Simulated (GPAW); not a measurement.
## SrNbO3: equation of state with LDA

Crystal: SrNbO3.

```xyz
5
Lattice="4.0697 0.0000 0.0000 0.0000 4.0697 0.0000 0.0000 0.0000 4.0697" Properties=species:S:1:pos:R:3 pbc="T T T"
Nb    0.0000    0.0000    0.0000
Sr    2.0348    2.0348    2.0348
O     2.0348    0.0000    0.0000
O     0.0000    0.0000    2.0348
O     0.0000    2.0348    0.0000
```

The cell comes from a database or a generator and needn't be the stable form of this composition.

```json
{"Program": "GPAW 26.7.0", "Task": "equation of state", "Functional": "LDA", "Potentials or basis": "the program's PAW data sets (release 1.2.1) made for this functional", "Cutoff": "800 eV", "Basis": "pw", "k mesh": "7 × 7 × 7", "Occupations": "fermi-dirac, width 0.05 eV", "Spin": "no spin polarisation"}
```

The equilibrium volume is 12.53 Å³/atom (rough: see the caveat) and the bulk modulus is 201 GPa (rough).

Energy against volume, from the lowest point:
| volume (Å³/atom) | energy (meV/atom) |
| --- | --- |
| 12.672 | 0.00 |
| 12.942 | 7.09 |
| 13.211 | 20.30 |
| 13.481 | 38.99 |
| 13.750 | 62.56 |
| 14.020 | 90.56 |
| 14.290 | 122.38 |

It took 5.8 min on 1 thread of Intel(R) Xeon(R) Platinum 8375C CPU @ 2.90GHz (Ice Lake) (shared host), peak memory 0.35 GiB.

Caveat: the minimum lies near or beyond the end of the volumes run.
